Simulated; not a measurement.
# A run on SnAu that went wrong

The input below was meant for crystalline SnAu, with PBE, plane waves and PAW.

```yaml
crystal:
  lattice:
    - [4.3139984447, 0.0, 0.0]
    - [-2.1569992223, 3.736032245, 0.0]
    - [0.0, 0.0, 5.512]
  atoms:
    - { symbol: Sn, position: [0.3333333333, 0.6666666667, 0.25] }
    - { symbol: Sn, position: [0.6666666667, 0.3333333333, 0.75] }
    - { symbol: Au, position: [0.0, 0.0, 0.0] }
    - { symbol: Au, position: [0.0, 0.0, 0.5] }
basis:
  ecutwfc: 420
kpoints:
  mp_grid: { grid: [12, 12, 8] }
hamiltonian:
  xc: pbe
  hubbard: { sites: [{ species: Fe, l: d, u_eff: 4.0 }] }
scf:
  occupations: { method: gaussian, width: 0.1 }
output:
  forces: true
  stress: true
  eigenvalues: true
```

Command:

```bash
dft run input.yaml --threads 1 --pin off --max-ram 2560MiB --backend cpu --events-out ev --progress --plain --runs-dir out
```

From the log:

```text
Error: inconsistent input (hamiltonian.hubbard.sites[].species, crystal.atoms): hamiltonian.hubbard: Fe is not a species of this cell
```

Task: Which fault does the input hold?
A. Lattice vectors converted from bohr twice
B. A Hubbard U on a species that isn't in the cell
C. Lattice vectors in bohr read as angstrom
D. Too few SCF iterations allowed
E. One k-point for a metal

Result: B. The entry names no atom of the cell. The cure is the entry removed.

Fix:

```diff
 hamiltonian:
-  hubbard: { sites: [{ species: Fe, l: d, u_eff: 4.0 }] }
```

The mended run converges, with a pressure of 6.63 GPa, no gap.

Time of the mended run: 18 s on 1 thread of Arm Neoverse V2, on a shared host, peak memory 0.49 GiB.